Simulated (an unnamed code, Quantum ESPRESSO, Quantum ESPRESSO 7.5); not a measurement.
## K(100), 5 layers against a metal electrode

Aim: potential against charge for K(100), 5 layers facing a metal electrode, and the capacitance that follows.

Calculated with Quantum ESPRESSO 7.5; plane-wave DFT, PBEsol, GBRV ultrasoft pseudopotentials (geometry by the unnamed code with PAW datasets; geometry under PBE).

**What experiment says.**

For K (polycrystalline sample, no single face), “Anisotropic work function of elemental crystals” (2019, arxiv:1902.07811) quotes earlier work: work function, loosely compared (polycrystalline sample, no single face) 2.29 eV.

## 1. Starting point

The cell holds 5 atoms: 5 K. Its edges and angles: a = 5.230 Å, b = 5.230 Å, c = 25.460 Å, α = 90.0°, β = 90.0°, γ = 90.0°. It derives from K. Vacuum lies along c.

## 2. Relaxation with the unnamed code

A relaxation in the unnamed code fixes the structure of this slab for the runs on it.

File input.yaml:

```yaml
crystal:
  lattice:
    - [5.23, 0.0, 0.0]
    - [0.0, 5.23, 0.0]
    - [0.0, 0.0, 25.46]
  atoms:
    - { symbol: K, position: [0.0, 0.0, 0.2945797329] }
    - { symbol: K, position: [0.5, 0.5, 0.3972898665] }
    - { symbol: K, position: [0.0, 0.0, 0.5] }
    - { symbol: K, position: [0.5, 0.5, 0.6027101335] }
    - { symbol: K, position: [0.0, 0.0, 0.7054202671] }
kpoints:
  mp_grid: { grid: [4, 4, 1] }
hamiltonian:
  xc: pbe
scf:
  occupations: { method: fermi_dirac, width: 0.1 }
  convergence: { dr2_threshold: 1.0e-08 }
efield:
  axis: 3
  dipole_correction: true
  ramp_position: 0.97
  ramp_width: 0.04
relax:
  f_tol: 0.01
  constraints: [{ sites: [0, 1, 2] }]
output:
  write_potential: true
  write_density: true
  volumetric_format: npy
```

The run is started by

```bash
$ dft run input.yaml --threads 4 --pin off --max-ram 8192MiB --backend cpu --events-out ev --progress --plain --runs-dir out
```

Numbers of over 12 decimals in the logs are rounded to 6 here.

The log of the run:

```text
Engine: dft, aarch64-unknown-linux-gnu
Pseudopotentials: kind: paw
Pseudopotential: K, paw, valence charge 9, recommended cutoff 420 eV (normal), K.paw
Functional definition: PBE
  parameter kappa = 0.804
  parameter beta = 0.066725
  exchange = pbe_x(kappa = kappa, mu = beta*pi^2/3)
  correlation = pbe_c(beta = beta)
Crystal: 5 atoms, lattice volume = 696.405 Å³
Basis set: ecut = 420 eV, 13669 PW (Γ), exchange–correlation on 72×72×360 points (8 copies of the dense FFT grid, shifted against one another)
Bands: 28, of which v1, the nominal top of the filled ones, is band 23 counted from 1 (22 counted from 0)
Symmetry: 8 space group operations
k-points: 6 of 16
Non-local potential: K, projectors of the file, l = 0: 3, l = 1: 2, l = 2: 2
PAW form: soft (Blöchl's): semilocal exchange-correlation on the pseudo side does not see the compensation charge
PAW one-centre angular grid: K, 110 points (default); XC on 64 Gauss nodes
Initial density: superposition of atomic densities (neutral atoms: chi_scale 0, normalization atom), corrected by the library's trained network
Initial wavefunctions: pseudopotential atomic-orbital guess
Functional: x = pbe(κ = 0.804, μ = 0.219515), c = pbe(β = 0.066725)
SCF iter   1: F=—  HF=-7688.565030 eV  |F-HF|=—  |Δ(HF+E_count)|=         —  Δρ=5.21e-4  dr2=3.45e-2  ethr=1.77e-3  p=0.001 e·Å  D=2.21e-4 V/Å  ΔV_dip=-0.01 eV  dr2_dipole=4.41e-5  V_vac-E_F(+/−)=2.31/2.32 eV  ⟨swp⟩=8.8  Hψ=834  notcnv=0
efield: sawtooth ramp at fractional position 0.9700 (set: `efield.ramp_position`, or a place that a band, a saddle search or an elastic batch's reference lends), width 0.0400; the density the first Hamiltonian is built on has a dipole p = 0.001 e·Å; the dipole correction subtracts the counter field D = 2.21e-4 V/Å, which shifts the + side's vacuum level by -0.01 eV against the − side's; the planar-averaged density in the ramp window peaks in size at 3.4e-5 e/Å³
preconditioner: auto → LDOS  [metal: Δε(μ)=0.130 eV  Ē_g=1.746 eV  σ=0.100 eV  W_gap=0.31  n_scr=70 (ndim 8)  ℏωp=3.1 eV  f_vac=0.424  D(μ)=4.71/eV (n_scr^D=8)  β→1.0]
SCF iter   2: F=—  HF=-7688.564313 eV  |F-HF|=—  |Δ(HF+E_count)|=   7.17e-4  Δρ=2.84e-4  dr2=1.13e-3  ethr=7.67e-5  p=0.000 e·Å  D=6.63e-5 V/Å  ΔV_dip=-0.00 eV  dr2_dipole=2.20e-8  V_vac-E_F(+/−)=2.27/2.28 eV  ⟨swp⟩=1.8  Hψ=233  notcnv=0
SCF iter   3: F=—  HF=-7688.564478 eV  |F-HF|=—  |Δ(HF+E_count)|=   1.65e-4  Δρ=2.78e-4  dr2=6.04e-4  ethr=2.51e-6  p=0.000 e·Å  D=4.20e-5 V/Å  ΔV_dip=-0.00 eV  dr2_dipole=1.07e-7  V_vac-E_F(+/−)=2.26/2.26 eV  ⟨swp⟩=2.3  Hψ=289  notcnv=0
SCF iter   4: F=—  HF=-7688.564316 eV  |F-HF|=—  |Δ(HF+E_count)|=   1.62e-4  Δρ=4.89e-5  dr2=5.75e-5  ethr=1.34e-6  p=0.000 e·Å  D=3.62e-5 V/Å  ΔV_dip=-0.00 eV  dr2_dipole=1.10e-8  V_vac-E_F(+/−)=2.26/2.26 eV  ⟨swp⟩=2.0  Hψ=268  notcnv=0
SCF iter   5: F=—  HF=-7688.564273 eV  |F-HF|=—  |Δ(HF+E_count)|=   4.26e-5  Δρ=1.46e-5  dr2=2.65e-6  ethr=1.28e-7  p=0.000 e·Å  D=3.85e-5 V/Å  ΔV_dip=-0.00 eV  dr2_dipole=1.23e-9  V_vac-E_F(+/−)=2.26/2.26 eV  ⟨swp⟩=2.0  Hψ=237  notcnv=0
SCF iter   6: F=—  HF=-7688.564311 eV  |F-HF|=—  |Δ(HF+E_count)|=   3.77e-5  Δρ=3.20e-6  dr2=2.31e-7  ethr=5.89e-9  p=0.000 e·Å  D=3.83e-5 V/Å  ΔV_dip=-0.00 eV  dr2_dipole=4.55e-11  V_vac-E_F(+/−)=2.25/2.26 eV  ⟨swp⟩=2.2  Hψ=293  notcnv=0
SCF iter   7: F=—  HF=-7688.564311 eV  |F-HF|=—  |Δ(HF+E_count)|=   5.67e-8  Δρ=1.61e-6  dr2=7.17e-8  ethr=5.13e-10  p=0.000 e·Å  D=3.80e-5 V/Å  ΔV_dip=-0.00 eV  dr2_dipole=7.47e-12  V_vac-E_F(+/−)=2.25/2.26 eV  ⟨swp⟩=2.2  Hψ=285  notcnv=0
SCF iter   8: F=—  HF=-7688.564311 eV  |F-HF|=—  |Δ(HF+E_count)|=   1.85e-9  Δρ=1.14e-6  dr2=1.57e-8  ethr=1.59e-10  p=0.000 e·Å  D=3.82e-5 V/Å  ΔV_dip=-0.00 eV  dr2_dipole=8.75e-14  V_vac-E_F(+/−)=2.25/2.26 eV  ⟨swp⟩=2.0  Hψ=279  notcnv=0
SCF iter   9: F=-7688.564311 eV  HF=-7688.564311 eV  |F-HF|=6.75e-10  |Δ(HF+E_count)|=   3.60e-9  Δρ=1.20e-7  dr2=1.50e-9  ethr=2.22e-11  p=0.000 e·Å  D=3.82e-5 V/Å  ΔV_dip=-0.00 eV  dr2_dipole=1.00e-13  V_vac-E_F(+/−)=2.25/2.26 eV  ⟨swp⟩=8.3  Hψ=949  notcnv=0
WARN: efield: at this solve's end the planar-averaged density reaches 1.32e-5 e/Å³ inside the ramp window [0.9307, 0.0493] (bound 1e-5 e/Å³); the window's nearer edge stands 5.74 Å from this solve's nearest atom along the axis. Its work functions, free energy, forces, stress, dipole, levels and responses can be off, and this figure does not tell by how much. A short vacuum, a low `basis.ecutwfc` or `basis.ecutrho_ratio` and negative occupations (`scf.occupations.method`) can put density there. See the manual's quickstart, § The vacuum guard
SCF 1 converged in 9 iterations: F = -7688.564311 eV  dr2 = 1.50e-9
  greatest PAW one-centre occupation: 0.988 electrons in one spin orbital (limit 2), on the K atom at site 2 (counted from 0), in its partial waves of l = 0
relax step   1: F+E_penalty+E_count = -7688.56431073 eV  Δ(F+E_penalty+E_count) = +0.000e0 eV  max|allowed force component| = 3.944e-2 eV/Å  Δτ_max = 0.0000 Å  (9 SCF iters, accepted)
Initial density: handed on by an earlier stage of this run
Initial wavefunctions: those handed on with the density
iter 1 solved again at ethr=1.51e-7 eV; its pass at ethr=3.10e-3 eV (dr2=6.81e-5 eV) is discarded
SCF iter   1: F=—  HF=-7688.564745 eV  |F-HF|=—  |Δ(HF+E_count)|=         —  Δρ=1.65e-5  dr2=5.23e-5  ethr=1.51e-7  p=0.000 e·Å  D=3.82e-5 V/Å  ΔV_dip=-0.00 eV  dr2_dipole=1.67e-5  V_vac-E_F(+/−)=2.25/2.25 eV  ⟨swp⟩=2.5  Hψ=521  notcnv=0
efield: sawtooth ramp at fractional position 0.9700 (set: `efield.ramp_position`, or a place that a band, a saddle search or an elastic batch's reference lends), width 0.0400; the density the first Hamiltonian is built on has a dipole p = 0.000 e·Å; the dipole correction subtracts the counter field D = 3.82e-5 V/Å, which shifts the + side's vacuum level by -0.00 eV against the − side's; the planar-averaged density in the ramp window peaks in size at 1.3e-5 e/Å³
preconditioner: auto → LDOS  [metal: Δε(μ)=0.131 eV  Ē_g=1.740 eV  σ=0.100 eV  W_gap=0.32  n_scr=70 (ndim 8)  ℏωp=3.1 eV  f_vac=0.427  D(μ)=4.93/eV (n_scr^D=8)  β→1.0]
SCF iter   2: F=—  HF=-7688.564695 eV  |F-HF|=—  |Δ(HF+E_count)|=   5.04e-5  Δρ=8.55e-6  dr2=2.03e-6  ethr=1.16e-7  p=0.000 e·Å  D=7.39e-5 V/Å  ΔV_dip=-0.00 eV  dr2_dipole=9.70e-8  V_vac-E_F(+/−)=2.25/2.25 eV  ⟨swp⟩=1.0  Hψ=168  notcnv=0
SCF iter   3: F=—  HF=-7688.564738 eV  |F-HF|=—  |Δ(HF+E_count)|=   4.27e-5  Δρ=7.79e-6  dr2=4.00e-7  ethr=4.50e-9  p=0.000 e·Å  D=6.28e-5 V/Å  ΔV_dip=-0.00 eV  dr2_dipole=5.00e-9  V_vac-E_F(+/−)=2.25/2.25 eV  ⟨swp⟩=2.0  Hψ=247  notcnv=0
[...]
SCF iter   8: F=—  HF=-7688.566053 eV  |F-HF|=—  |Δ(HF+E_count)|=   1.10e-9  Δρ=2.06e-7  dr2=1.18e-8  ethr=8.60e-11  p=0.000 e·Å  D=1.05e-4 V/Å  ΔV_dip=-0.00 eV  dr2_dipole=7.39e-9  V_vac-E_F(+/−)=2.25/2.25 eV  ⟨swp⟩=1.3  Hψ=170  notcnv=0
SCF iter   9: F=-7688.566053 eV  HF=-7688.566053 eV  |F-HF|=1.46e-11  |Δ(HF+E_count)|=  5.38e-10  Δρ=5.85e-8  dr2=7.34e-11  ethr=2.22e-11  p=0.000 e·Å  D=1.04e-4 V/Å  ΔV_dip=-0.00 eV  dr2_dipole=1.92e-11  V_vac-E_F(+/−)=2.25/2.25 eV  ⟨swp⟩=7.5  Hψ=870  notcnv=0
WARN: efield: at this solve's end the planar-averaged density reaches 1.40e-5 e/Å³ inside the ramp window [0.9307, 0.0493] (bound 1e-5 e/Å³); the window's nearer edge stands 5.71 Å from this solve's nearest atom along the axis. Its work functions, free energy, forces, stress, dipole, levels and responses can be off, and this figure does not tell by how much. A short vacuum, a low `basis.ecutwfc` or `basis.ecutrho_ratio` and negative occupations (`scf.occupations.method`) can put density there. See the manual's quickstart, § The vacuum guard
SCF 3 converged in 9 iterations: F = -7688.566053 eV  dr2 = 7.34e-11
relax step   3: F+E_penalty+E_count = -7688.56605264 eV  Δ(F+E_penalty+E_count) = -1.315e-3 eV  max|allowed force component| = 7.142e-3 eV/Å  Δτ_max = 0.0523 Å  (9 SCF iters, accepted)
SCF iter   1: F=—  HF=-7688.566136 eV  |F-HF|=—  |Δ(HF+E_count)|=         —  Δρ=3.36e-5  dr2=2.41e-4  ethr=1.63e-5  p=0.000 e·Å  D=1.04e-4 V/Å  ΔV_dip=-0.00 eV  dr2_dipole=1.21e-4  V_vac-E_F(+/−)=2.25/2.25 eV  ⟨swp⟩=2.0  Hψ=312  notcnv=0
efield: sawtooth ramp at fractional position 0.9700 (set: `efield.ramp_position`, or a place that a band, a saddle search or an elastic batch's reference lends), width 0.0400; the density the first Hamiltonian is built on has a dipole p = 0.000 e·Å; the dipole correction subtracts the counter field D = 1.04e-4 V/Å, which shifts the + side's vacuum level by -0.00 eV against the − side's; the planar-averaged density in the ramp window peaks in size at 1.4e-5 e/Å³
preconditioner: auto → LDOS  [metal: Δε(μ)=0.123 eV  Ē_g=1.740 eV  σ=0.100 eV  W_gap=0.30  n_scr=70 (ndim 8)  ℏωp=3.1 eV  f_vac=0.427  D(μ)=4.87/eV (n_scr^D=8)  β→1.0]
SCF iter   2: F=—  HF=-7688.566136 eV  |F-HF|=—  |Δ(HF+E_count)|=   6.51e-7  Δρ=2.07e-5  dr2=4.84e-5  ethr=5.36e-7  p=0.001 e·Å  D=1.99e-4 V/Å  ΔV_dip=-0.01 eV  dr2_dipole=1.98e-5  V_vac-E_F(+/−)=2.25/2.25 eV  ⟨swp⟩=1.7  Hψ=220  notcnv=0
SCF iter   3: F=—  HF=-7688.566094 eV  |F-HF|=—  |Δ(HF+E_count)|=   4.20e-5  Δρ=9.81e-6  dr2=1.30e-6  ethr=1.08e-7  p=0.001 e·Å  D=1.46e-4 V/Å  ΔV_dip=-0.00 eV  dr2_dipole=3.71e-8  V_vac-E_F(+/−)=2.25/2.25 eV  ⟨swp⟩=1.0  Hψ=168  notcnv=0
SCF iter   4: F=—  HF=-7688.566126 eV  |F-HF|=—  |Δ(HF+E_count)|=   3.23e-5  Δρ=9.27e-6  dr2=7.57e-7  ethr=2.90e-9  p=0.000 e·Å  D=1.20e-4 V/Å  ΔV_dip=-0.00 eV  dr2_dipole=1.49e-7  V_vac-E_F(+/−)=2.25/2.25 eV  ⟨swp⟩=2.3  Hψ=307  notcnv=0
SCF iter   5: F=—  HF=-7688.566126 eV  |F-HF|=—  |Δ(HF+E_count)|=   1.36e-7  Δρ=1.23e-6  dr2=1.35e-7  ethr=1.68e-9  p=0.000 e·Å  D=1.16e-4 V/Å  ΔV_dip=-0.00 eV  dr2_dipole=3.06e-8  V_vac-E_F(+/−)=2.25/2.25 eV  ⟨swp⟩=2.0  Hψ=272  notcnv=0
SCF iter   6: F=—  HF=-7688.566126 eV  |F-HF|=—  |Δ(HF+E_count)|=   5.17e-9  Δρ=5.40e-7  dr2=4.05e-8  ethr=2.99e-10  p=0.000 e·Å  D=1.04e-4 V/Å  ΔV_dip=-0.00 eV  dr2_dipole=2.49e-8  V_vac-E_F(+/−)=2.25/2.25 eV  ⟨swp⟩=2.0  Hψ=210  notcnv=0
SCF iter   7: F=-7688.566126 eV  HF=-7688.566126 eV  |F-HF|=1.39e-8  |Δ(HF+E_count)|=   1.91e-9  Δρ=1.77e-7  dr2=8.61e-9  ethr=2.22e-11  p=0.000 e·Å  D=1.03e-4 V/Å  ΔV_dip=-0.00 eV  dr2_dipole=5.91e-9  V_vac-E_F(+/−)=2.25/2.25 eV  ⟨swp⟩=6.8  Hψ=926  notcnv=0
WARN: efield: at this solve's end the planar-averaged density reaches 1.39e-5 e/Å³ inside the ramp window [0.9307, 0.0493] (bound 1e-5 e/Å³); the window's nearer edge stands 5.72 Å from this solve's nearest atom along the axis. Its work functions, free energy, forces, stress, dipole, levels and responses can be off, and this figure does not tell by how much. A short vacuum, a low `basis.ecutwfc` or `basis.ecutrho_ratio` and negative occupations (`scf.occupations.method`) can put density there. See the manual's quickstart, § The vacuum guard
SCF 4 converged in 7 iterations: F = -7688.566126 eV  dr2 = 8.61e-9
relax step   4: F+E_penalty+E_count = -7688.56612585 eV  Δ(F+E_penalty+E_count) = -7.322e-5 eV  max|allowed force component| = 9.148e-4 eV/Å  Δτ_max = 0.0198 Å  (7 SCF iters, accepted)
NSCF: frozen V_eff on 6 k-points
the band table was solved once a step of the walk had ended and its energy, with any forces and stress, was formed, with the checks that follow a solve (953 applications of the Hamiltonian). They found nothing against the state; the energy, forces and stress were not computed again (output.eigenvalues in the input reference)
WARN: The output density's exchange-correlation potential varies sharply where the density is thin. Do not read a vacuum level from v_tot or v_xc, or from such a field of the output density. On a cell that repeats whose density bears no net charge and no dipole along the vacuum's axis use v_es (v_loc + v_h of the components); under efield.dipole_correction with no amplitude use v_es + v_field, which holds any externa [...]
SCF converged after 7 iterations
Free energy (F): -7688.566126 eV
Harris-Foulkes:  -7688.566126 eV  (|F-HF|=1.39e-8)
Internal energy: -7688.407774 eV  (E = F + TS)
E sigma→0 (E₀):  -7688.486950 eV
Entropy (-TS):   -0.158352 eV (-31.670 meV/atom)
Fermi energy:    -0.106343 eV
Dipole field:    D = 0.000047 V/Å  (p = 0.000182 e·Å, saw-weighted, corrected)
Work function:   Φ+ = 2.2512 eV   Φ− = 2.2528 eV
Levels:          The Fermi level and band energies are counted from a zero that moves with the ramp; work functions are not
Vacuum region:   at the solve's end the planar-averaged density reaches 1.39e-5 e/Å³ inside the ramp window [0.9307, 0.0493] (bound 1e-5 e/Å³)
--- Per-component energies (eV) ---
  E_band       = -800.009301
  E_kinetic    = 1260.643652
  E_local      = -10742.907435  (includes V_loc(G=0)·N_el)
  E_nonlocal   = 64.688067
  E_hartree    = 4788.290481
  E_xc         = -668.303054
  E_vxc        = -814.552783  (∫ρ·V_xc dr)
  E_paw        = -3909.220963  (= ΣΔE_a)
  E_vpaw       = -144.459772  (= ΣTr[D̂ρ^β])
  E_aug_tail   = -0.000017  (compensation charges beyond the density's cutoff)
  E_efield     = 0.000000  (sawtooth field / dipole correction)
  E_vefield    = -0.000512  (∫n·V_field dr)
  E_ewald      = 1518.401493
  E_smearing   = -0.158352  (= −TS)
  E_closure    = -0.000000  (closes the sum)
  Σ components = -7688.566126   (vs F -7688.566126, Δ=0.00e0)
--- Forces (eV/Å), atoms counted from 1 ---
  atom   1  K     -0.00000000     0.00000000    -0.01991749
  atom   2  K     -0.00000000     0.00000000     0.03876557
  atom   3  K     -0.00000000     0.00000000    -0.01752234
  atom   4  K     -0.00000000     0.00000000    -0.00040101
  atom   5  K      0.00000000     0.00000000    -0.00091476
  max |Σ_I F_I| component: 9.98e-6 eV/Å
--- Band table (eV; the first three rows and the last of 6) ---
  k-point 0: bands = [... 19 lower, -15.5543, -2.0700, -1.6141, -0.8759, -0.0429, 0.7382, 1.5128, 1.6332, ... 1 higher]
  k-point 1: bands = [... 19 lower, -15.5567, -1.6818, -1.2404, -0.5226, 0.2846, 0.8894, 1.0507, 1.2618, ... 1 higher]
  k-point 2: bands = [... 19 lower, -15.5593, -0.6067, -0.5839, -0.2237, -0.1660, 0.3539, 0.5936, 1.1456, ... 1 higher]
  k-point 5: bands = [... 19 lower, -15.5600, 0.5429, 0.6183, 0.7562, 0.7562, 0.9688, 1.0173, 1.0173, ... 1 higher]
--- Relaxed structure (4 steps of the walk, 4 accepted, 0 SCFs on fresh bases) ---
  F+E_penalty+E_count = -7688.56612585 eV   max|allowed force component| = 9.148e-4 eV/Å
  atoms:
    - { symbol: K, position: [0.0, 0.0, 0.2945797329] }
    - { symbol: K, position: [0.5, 0.5, 0.3972898665] }
    - { symbol: K, position: [0.0, 0.0, 0.5] }
    - { symbol: K, position: [0.5, 0.5, 0.599407] }
    - { symbol: K, position: [0, 0.0, 0.706001] }
```

It took 7.7 s on 4 threads of Arm Neoverse V2, shared host; peak memory 0.76 GiB; 29 s of CPU time.

Relaxation path:

```csv
step,energy less that of the first step (eV),largest force component (eV/Å)
1,0.0000,0.0394
2,-0.0004,0.0345
3,-0.0017,0.0071
4,-0.0018,0.0009
```

The atoms that moved most (Å):

```csv
atom,dx,dy,dz,length
K4,0.000,0.000,-0.084,0.084
K5,0.000,0.000,0.015,0.015
```

The relaxed structure:

```cif
data_structure
_symmetry_space_group_name_H-M 'P 1'
_symmetry_Int_Tables_number 1
_cell_length_a 5.2300
_cell_length_b 5.2300
_cell_length_c 25.4600
_cell_angle_alpha 90.000
_cell_angle_beta 90.000
_cell_angle_gamma 90.000
_cell_volume 696.40
loop_
_atom_site_label
_atom_site_type_symbol
_atom_site_fract_x
_atom_site_fract_y
_atom_site_fract_z
_atom_site_occupancy
K1 K 0.00000 0.00000 0.29458 1
K2 K 0.50000 0.50000 0.39729 1
K3 K 0.00000 0.00000 0.50000 1
K4 K 0.50000 0.50000 0.59941 1
K5 K 0.00000 0.00000 0.70600 1
```

 Held were the atoms numbered 1, 2 and 3; the forces quoted are those on the free ones.

Numbers from this step:

```
free energy                     : -7688.5661 eV
energy at zero smearing         : -7688.4869 eV
smearing term TS                : 0.1584 eV
Fermi energy                    : -0.1063 eV
symmetry operations             : 8
work function of the upper face : 2.251 eV
work function of the lower face : 2.253 eV
dipole along the normal         : 1.82e-4 e·Å
```

[end of part 1 of 5]

[Logs are printed without paths, hosts, clocks, repeated set-up lines and the standing remarks that a program may print on its own settings, such as how far it seeks lower states.]

[Hosts, paths, dates, database ids (printed as entryN), source tags and the programs' standing remarks are cut or masked in the printed files.]

[Maps of the electrostatic potential energy from the unnamed code leave out the sawtooth potential of an applied field or a dipole correction, so their vacuum need not be flat; planar profiles and work functions include it.]
